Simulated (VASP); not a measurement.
# CuI (P4/nmm) in VASP: a series of runs

Runs on CuI. Level: PBE. Tasks: single point.

Program: VASP 6.6.1. These are calculated values, not measurements. Logs are shortened: lines on timing, memory, paths and dates and some standing lists are left out, and cuts for length are marked.

### Step 1. The structure

It takes space group P4/nmm (No. 129, tetragonal). Conventional cell: a = 4.090 Å, b = 4.090 Å, c = 6.551 Å, α = 90.00°, β = 90.00°, γ = 90.00°. I (site symmetry 4mm) has 4 Cu at 2.65 Å as nearest neighbours. Around Cu (site symmetry -4m2) lie 4 I at 2.65 Å and 4 Cu at 2.89 Å.

Measurements of this composition are mostly on another form, of space group No. 216.

### Step 2. Single point, PBE

INCAR

```
SYSTEM = CuI
PREC     = Normal         ! precision mode
ENCUT    = 460            ! plane-wave cutoff, eV
EDIFF    = 1E-6           ! SCF threshold, eV
ISMEAR   = 0              ! smearing method
SIGMA    = 0.05           ! smearing width, eV
LREAL    = .False.        ! projectors in reciprocal space
LASPH    = .True.         ! aspherical terms in the spheres
NELM     = 100            ! most SCF steps
ALGO     = Normal         ! electronic algorithm
ISIF     = 2              ! what is computed and relaxed
LWAVE    = .False.        ! write WAVECAR
LCHARG   = .False.        ! write CHGCAR
GGA      = PE             ! functional
NBANDS   = 26             ! bands
ADDGRID  = .False.
```

KPOINTS

```
Automatic mesh
0
Gamma
  3 3 2
  0 0 0
```

POSCAR

```
CuI
1.0
    4.0901961900      0.0000000000      0.0000000000
    0.0000000000      4.0901961900      0.0000000000
    0.0000000000      0.0000000000      6.5514580400
I Cu
2 2
Direct
    0.0000000000      0.5000000000      0.7430343600
    0.5000000000      0.0000000000      0.2569656400
    0.0000000000      0.0000000000      0.0000000000
    0.5000000000      0.5000000000      0.0000000000
```

Potentials or basis: VASP PAW PBE potentials, release 64 (I, Cu).

Run with:

```console
cat potpaw_PBE.64/I/POTCAR potpaw_PBE.64/Cu/POTCAR > POTCAR
mpirun -np 1 vasp_std > vasp.out
```

OUTCAR:

```text
SYSTEM = CuI
   PREC = Normal
   ENCUT = 460
   EDIFF = 1E-6
   ISMEAR = 0
   LREAL = .False.
   LASPH = .True.
   NELM = 100
   ISIF = 2
   GGA = PE

 Found      6 irreducible k-points:

 Following reciprocal coordinates:
            Coordinates               Weight
  0.000000  0.000000  0.000000      1.000000
  0.333333  0.000000  0.000000      4.000000
  0.333333  0.333333  0.000000      4.000000
  0.000000  0.000000  0.500000      1.000000
  0.333333  0.000000  0.500000      4.000000
  0.333333  0.333333  0.500000      4.000000
   k-points           NKPTS =      6   k-points in BZ     NKDIM =      6   number of bands    NBANDS=     26
   number of dos      NEDOS =    301   number of ions     NIONS =      4
   total plane-waves  NPLWV =  20736
   dimension x,y,z NGX =    24 NGY =   24 NGZ =   36
   dimension x,y,z NGXF=    48 NGYF=   48 NGZF=   72
   ions per type =               2   2
   NGX,Y,Z   is equivalent  to a cutoff of   9.75,  9.75,  9.14 a.u.
   NGXF,Y,Z  is equivalent  to a cutoff of  19.51, 19.51, 18.27 a.u.
 SYSTEM =  CuI
   PREC   = normal    normal or accurate (medium, high low for compatibility)
   ISTART =      0    job   : 0-new  1-cont  2-samecut
   ICHARG =      2    charge: 1-file 2-atom 10-const
   ISPIN  =      1    spin polarized calculation?
   LNONCOLLINEAR =      F non collinear calculations
   LSORBIT =      F    spin-orbit coupling
   LASPH  =      T    aspherical Exc in radial PAW
   ENCUT  =  460.0 eV  33.81 Ry    5.81 a.u.   7.15  7.15 11.46*2*pi/ulx,y,z
   NELM   =    100;   NELMIN=  2; NELMDL= -5     # of ELM steps
   EDIFF  = 0.1E-05   stopping-criterion for ELM
   LREAL  =      F    real-space projection
   EDIFFG = 0.1E-04   stopping-criterion for IOM
   NSW    =      0    number of steps for IOM
   IBRION =     -1    ionic relax: 0-MD 1-quasi-New 2-CG
   NFREE  =      0    steps in history (QN), initial steepest desc. (CG)
   ISIF   =      2    stress and relaxation
   ISYM   =      2    0-nonsym 1-usesym 2-fastsym
   POTIM  = 0.5000    time-step for ionic-motion
   TEBEG  =    0.0;   TEEND  =   0.0 temperature during run
   PSTRESS=    0.0 pullay stress
   NELECT =      36.0000    total number of electrons
   NUPDOWN=      -1.0000    fix difference up-down
   EMIN   =  10.00;   EMAX   =-10.00  energy-range for DOS
   EFERMI =   0.00;   METHOD = LEGACY
   ISMEAR =     0;   SIGMA  =   0.05  broadening in eV -4-tet -1-fermi 0-gaus
   EFERMI_NEDOS =   21; number of points for ismear=-14 and -15
   IALGO  =     38    algorithm
   IMIX   =      4    mixing-type and parameters
     AMIX     =   0.40;   BMIX     =  1.00
     AMIX_MAG =   1.60;   BMIX_MAG =  1.00
  volume/ion in A,a.u.               =      27.40       184.91
  Fermi-wavevector in a.u.,A,eV,Ry     =   1.129536  2.134514 17.359028  1.275853
  Thomas-Fermi vector in A             =   2.266230
   LORBIT       =      0    0 simple, 1 ext, 2 COOP (PROOUT), +10 PAW based schemes
   GGA     = PE    functional components
   LHFCALC =     F    Hartree Fock is set to
   AEXX    =    0.0000 exact exchange contribution
   IVDW    =     0    specifies the selected vdW correction
   LEPSILON=     F    determine dielectric tensor
   LRPA    =     F    only Hartree local field effects (RPA)
 non-spin polarized calculation
 Gauss-broadening in eV      SIGMA  =   0.05
  energy-cutoff  :      460.00
  volume of cell :      109.60
 maximum number of plane-waves:      2466
   NGX = 15   NGY = 15   NGZ = 23

 number of electron      36.0000142 magnetization

 Free energy of the ion-electron system (eV)
  ---------------------------------------------------
  ext. energy  EPLUGINS =         0.00000000
  ---------------------------------------------------
  free energy    TOTEN  =       -10.93784552 eV

  energy without entropy =      -10.93784552  energy(sigma->0) =      -10.93784552

 E-fermi :   4.7034     XC(G=0):  -8.9638

 val. band max:        4.4306294465   @ k =   0.0000   0.0000   0.0000
 cond. band min:       6.0543972797   @ k =   0.0000   0.0000   0.0000
 fundamental gap:      1.6237678333
 Fermi energy:         4.7034285023

 k-point     1 :       0.0000    0.0000    0.0000
  band No.  band energies     occupation
      1      -9.4526      2.00000
      2      -8.7653      2.00000
      3      -1.3424      2.00000
      4       0.6656      2.00000
      5       0.8639      2.00000
      6       0.8639      2.00000
[... 18 lines left out ...]
     25      12.8647      0.00000
     26      13.2008      0.00000

 k-point     2 :       0.3333    0.0000    0.0000
  band No.  band energies     occupation
      1      -9.0995      2.00000
      2      -8.7293      2.00000
      3      -0.7815      2.00000
      4      -0.3112      2.00000
      5       0.0106      2.00000
      6       0.6625      2.00000
[... 18 lines left out ...]
     25      11.4427      0.00000
     26      11.7870      0.00000

 k-point     3 :       0.3333    0.3333    0.0000
  band No.  band energies     occupation
      1      -8.8145      2.00000
      2      -8.6152      2.00000
      3      -0.7562      2.00000
      4      -0.6368      2.00000
      5       0.1763      2.00000
      6       0.6440      2.00000
[... 18 lines left out ...]
     25      12.5841      0.00000
     26      12.7403      0.00000

 k-point     4 :       0.0000    0.0000    0.5000
  band No.  band energies     occupation
      1      -9.2736      2.00000
      2      -8.9874      2.00000
      3      -0.6987      2.00000
      4      -0.0225      2.00000
      5       0.7601      2.00000
      6       0.7601      2.00000
[... 18 lines left out ...]
     25      10.5114      0.00000
     26      11.8271      0.00000

 k-point     5 :       0.3333    0.0000    0.5000
  band No.  band energies     occupation
      1      -8.9930      2.00000
      2      -8.8413      2.00000
      3      -0.9782      2.00000
      4      -0.6699      2.00000
      5       0.5977      2.00000
      6       0.7637      2.00000
[... 18 lines left out ...]
     25      11.7413      0.00000
     26      12.0370      0.00000

 k-point     6 :       0.3333    0.3333    0.5000
  band No.  band energies     occupation
      1      -8.7539      2.00000
      2      -8.6741      2.00000
      3      -0.8533      2.00000
      4      -0.4335      2.00000
      5      -0.0016      2.00000
      6       0.4605      2.00000
[... 18 lines left out ...]
     25      11.9902      0.00000
     26      12.9414      0.00000

------------------------ aborting loop because EDIFF is reached ----------------------------------------

  FORCE on cell =-STRESS in cart. coord.  units (eV):
  Direction    XX          YY          ZZ          XY          YZ          ZX
  --------------------------------------------------------------------------------------
  -------------------------------------------------------------------------------------
  Total        1.4270619      1.4270619      1.1152902      0.0000000      0.0000000     -0.0000000
  in kB       20.8606171     20.8606171     16.3031767      0.0000000      0.0000000     -0.0000000
  external PRESSURE =      19.3414703 kB  Pullay stress =       0.0000000 kB

 VOLUME and BASIS-vectors are now :
 -----------------------------------------------------------------------------
  energy-cutoff  :      460.00
  volume of cell :      109.60
      direct lattice vectors                 reciprocal lattice vectors
     4.090196190  0.000000000  0.000000000     0.244487050  0.000000000  0.000000000
     0.000000000  4.090196190  0.000000000     0.000000000  0.244487050  0.000000000
     0.000000000  0.000000000  6.551458040     0.000000000  0.000000000  0.152637778

 POSITION                                       TOTAL-FORCE (eV/Angst)
 -----------------------------------------------------------------------------------
      0.00000      2.04510      4.86796        -0.000000      0.000000     -0.200705
      2.04510      0.00000      1.68350        -0.000000      0.000000      0.200705
      0.00000      0.00000      0.00000        -0.000000     -0.000000      0.000000
      2.04510      2.04510      0.00000         0.000000      0.000000      0.000000
 -----------------------------------------------------------------------------------
    total drift:                                0.000000     -0.000000     -0.000000

  FREE ENERGIE OF THE ION-ELECTRON SYSTEM (eV)
  ---------------------------------------------------
  free  energy   TOTEN  =       -10.9378455171 eV

  energy  without entropy=      -10.9378455171  energy(sigma->0) =      -10.93784552
```

Wall time 8.3 s (1 thread of AMD EPYC 9R45 (Zen 5), shared host); peak memory 0.12 GiB.

These settings aren't checked as converged: the numbers below hold their error.

What came out:

```yaml
Free_energy: -10.9378 eV
Pressure: 1.9 GPa
Largest_force: 0.201 eV/Å
Band_gap_on_the_k_mesh: 1.62 eV, direct
```

Caveat: the k mesh is coarse (spacing up to 0.51 Å⁻¹), so the values aren't converged; spin-orbit coupling is left out, which moves the levels of the heavy elements; this functional lacks dispersion, which binds the layers, so the pressure and a relaxed spacing across them are unreliable.

### Step 3. Single point, PBE

INCAR is that of step 2.

KPOINTS is that of step 2.

POSCAR

```
CuI
1.0
    4.0901961900      0.0000000000      0.0000000000
    0.0000000000      4.0901961900      0.0000000000
    0.0000000000      0.0000000000      6.5514580400
I Cu
2 2
Direct
    0.0121840000      0.4757450000      0.7465020000
    0.5096310000     -0.0232460000      0.2621510000
    0.0134950000     -0.0089700000     -0.0003610000
    0.4915550000      0.5177940000      0.0062190000
```

Potentials or basis: VASP PAW PBE potentials, release 64 (I, Cu).

Run with:

```console
cat potpaw_PBE.64/I/POTCAR potpaw_PBE.64/Cu/POTCAR > POTCAR
mpirun -np 1 vasp_std > vasp.out
```

Run time: 10 s. Hardware: 1 thread of AMD EPYC 9R45 (Zen 5), shared host; peak memory 0.13 GiB.

These settings aren't checked as converged: the numbers below hold their error.

Results:

| Property | Result |
| --- | --- |
| Free energy | -10.9079 eV |
| Pressure | 1.8 GPa |
| Largest force | 0.431 eV/Å |
| Band gap on the k mesh | 1.67 eV, direct |

Caveat: the k mesh is coarse (spacing up to 0.51 Å⁻¹), so the values aren't converged; spin-orbit coupling is left out, which moves the levels of the heavy elements.

### Step 4. Single point, PBE

Edit INCAR of step 3 so:

```diff
@@ -1,3 +1,3 @@
 SYSTEM = CuI
-PREC     = Normal         ! precision mode
+PREC     = Accurate       ! precision mode
 ENCUT    = 460            ! plane-wave cutoff, eV
@@ -6,3 +6,3 @@
 SIGMA    = 0.05           ! smearing width, eV
-LREAL    = .False.        ! projectors in reciprocal space
+LREAL    = Auto         
 LASPH    = .True.         ! aspherical terms in the spheres
```

KPOINTS is that of step 3.

POSCAR

```
CuI
1.0
    4.0901961900      0.0000000000      0.0000000000
    0.0000000000      4.0901961900      0.0000000000
    0.0000000000      0.0000000000      6.5514580400
I Cu
2 2
Direct
    0.0000000000      0.5000000000      0.7430343600
    0.5000000000      0.0000000000      0.2569656400
    0.0000000000      0.0000000000      0.0000000000
    0.5000000000      0.5000000000      0.0000000000
```

Potentials or basis: VASP PAW PBE potentials, release 64 (I, Cu).

Run with:

```console
cat potpaw_PBE.64/I/POTCAR potpaw_PBE.64/Cu/POTCAR > POTCAR
mpirun -np 1 vasp_std > vasp.out
```

OUTCAR:

```text
SYSTEM = CuI
   PREC = Accurate
   ENCUT = 460
   EDIFF = 1E-6
   ISMEAR = 0
   LREAL = Auto
   LASPH = .True.
   NELM = 100
   ISIF = 2
   GGA = PE

 Found      6 irreducible k-points:

 Following reciprocal coordinates:
            Coordinates               Weight
  0.000000  0.000000  0.000000      1.000000
  0.333333  0.000000  0.000000      4.000000
  0.333333  0.333333  0.000000      4.000000
  0.000000  0.000000  0.500000      1.000000
  0.333333  0.000000  0.500000      4.000000
  0.333333  0.333333  0.500000      4.000000
   k-points           NKPTS =      6   k-points in BZ     NKDIM =      6   number of bands    NBANDS=     26
[... 253 lines left out ...]
  -------------------------------------------------------------------------------------
  Total        1.4134808      1.4134808      1.0893383      0.0000000      0.0000000      0.0000000
  in kB       20.6620907     20.6620907     15.9238149      0.0000000      0.0000000      0.0000000
  external PRESSURE =      19.0826655 kB  Pullay stress =       0.0000000 kB

 VOLUME and BASIS-vectors are now :
 -----------------------------------------------------------------------------
  energy-cutoff  :      460.00
  volume of cell :      109.60
      direct lattice vectors                 reciprocal lattice vectors
     4.090196190  0.000000000  0.000000000     0.244487050  0.000000000  0.000000000
     0.000000000  4.090196190  0.000000000     0.000000000  0.244487050  0.000000000
     0.000000000  0.000000000  6.551458040     0.000000000  0.000000000  0.152637778

 POSITION                                       TOTAL-FORCE (eV/Angst)
 -----------------------------------------------------------------------------------
      0.00000      2.04510      4.86796         0.000000      0.000000     -0.203850
      2.04510      0.00000      1.68350         0.000000      0.000000      0.203850
      0.00000      0.00000      0.00000         0.000000      0.000000      0.000000
      2.04510      2.04510      0.00000        -0.000000     -0.000000      0.000000
 -----------------------------------------------------------------------------------
    total drift:                                0.000000      0.000000     -0.000000

  FREE ENERGIE OF THE ION-ELECTRON SYSTEM (eV)
  ---------------------------------------------------
  free  energy   TOTEN  =       -10.9388217877 eV

  energy  without entropy=      -10.9388217877  energy(sigma->0) =      -10.93882179
```

OSZICAR:

```text
N       E                     dE             d eps       ncg     rms          rms(c)
DAV:   1     0.270982086731E+03    0.27098E+03   -0.14095E+04   312   0.137E+03
DAV:   2     0.138875803972E+02   -0.25709E+03   -0.24356E+03   312   0.301E+02
DAV:   3    -0.104267420787E+02   -0.24314E+02   -0.23827E+02   426   0.114E+02
DAV:   4    -0.115053604101E+02   -0.10786E+01   -0.10759E+01   440   0.220E+01
DAV:   5    -0.115608383445E+02   -0.55478E-01   -0.55474E-01   488   0.456E+00    0.900E+00
DAV:   6    -0.113473517668E+02    0.21349E+00   -0.87099E+00   368   0.647E+01    0.600E+00
DAV:   7    -0.109397976532E+02    0.40755E+00   -0.22277E+00   384   0.411E+01    0.322E+00
DAV:   8    -0.109541513668E+02   -0.14354E-01   -0.21545E-01   496   0.647E+00    0.902E-01
DAV:   9    -0.109381108176E+02    0.16041E-01   -0.81417E-02   434   0.689E+00    0.315E-01
DAV:  10    -0.109387611267E+02   -0.65031E-03   -0.50173E-03   496   0.954E-01    0.218E-01
DAV:  11    -0.109387620989E+02   -0.97219E-06   -0.78414E-04   454   0.635E-01    0.127E-01
DAV:  12    -0.109388185611E+02   -0.56462E-04   -0.19856E-04   440   0.172E-01    0.384E-02
DAV:  13    -0.109388181619E+02    0.39911E-06   -0.39480E-05   480   0.150E-01    0.219E-02
DAV:  14    -0.109388214157E+02   -0.32538E-05   -0.15121E-05   476   0.294E-02    0.152E-02
DAV:  15    -0.109388217877E+02   -0.37199E-06   -0.14501E-06   252   0.125E-02
   1 F= -.10938822E+02 E0= -.10938822E+02  d E =-.391890E-15
```

stdout:

```text
POSCAR found type information on POSCAR I Cu
 POSCAR found :  2 types and       4 ions
 scaLAPACK will be used
 -----------------------------------------------------------------------------
|                                                                             |
|                                                                             |
|     You have a (more or less) 'small supercell' and for smaller cells       |
|     it is recommended to use the reciprocal-space projection scheme!        |
|     The real-space optimization is not efficient for small cells and it     |
|     is also less accurate ...                                               |
|     Therefore, set LREAL=.FALSE. in the INCAR file.                         |
|                                                                             |
 -----------------------------------------------------------------------------

 LDA part: xc-table for (Slater+PW92), standard interpolation
 POSCAR, INCAR and KPOINTS ok, starting setup
 FFT: planning ... GRIDC
 FFT: planning ... GRID_SOFT
 FFT: planning ... GRID
 WAVECAR not read
 entering main loop
```

Wall time 16 s (1 thread of AMD EPYC 9R45 (Zen 5), shared host); peak memory 0.16 GiB.

These settings aren't checked as converged: the numbers below hold their error.

Results:

```yaml
Free_energy: -10.9388 eV
Pressure: 1.9 GPa
Largest_force: 0.204 eV/Å
Band_gap_on_the_k_mesh: 1.62 eV, direct
```

Caveat: the k mesh is coarse (spacing up to 0.51 Å⁻¹), so the values aren't converged; spin-orbit coupling is left out, which moves the levels of the heavy elements; this functional lacks dispersion, which binds the layers, so the pressure and a relaxed spacing across them are unreliable.

### Step 5. Single point, PBE

INCAR is that of step 4.

KPOINTS is that of step 4.

POSCAR

```
CuI
1.0
    4.0901961900      0.0000000000      0.0000000000
    0.0000000000      4.0901961900      0.0000000000
    0.0000000000      0.0000000000      6.5514580400
I Cu
2 2
Direct
    0.0121840000      0.4757450000      0.7465020000
    0.5096310000     -0.0232460000      0.2621510000
    0.0134950000     -0.0089700000     -0.0003610000
    0.4915550000      0.5177940000      0.0062190000
```

Run with:

```console
cat potpaw_PBE.64/I/POTCAR potpaw_PBE.64/Cu/POTCAR > POTCAR
mpirun -np 1 vasp_std > vasp.out
```

Run time: 22 s. Hardware: 1 thread of AMD EPYC 9R45 (Zen 5), shared host; peak memory 0.16 GiB.

These settings aren't checked as converged: the numbers below hold their error.

What came out:

```
Free energy            : -10.9097 eV
Pressure               : 1.8 GPa
Largest force          : 0.430 eV/Å
Band gap on the k mesh : 1.67 eV, direct
```

Caveat: the k mesh is coarse (spacing up to 0.51 Å⁻¹), so the values aren't converged; spin-orbit coupling is left out, which moves the levels of the heavy elements.
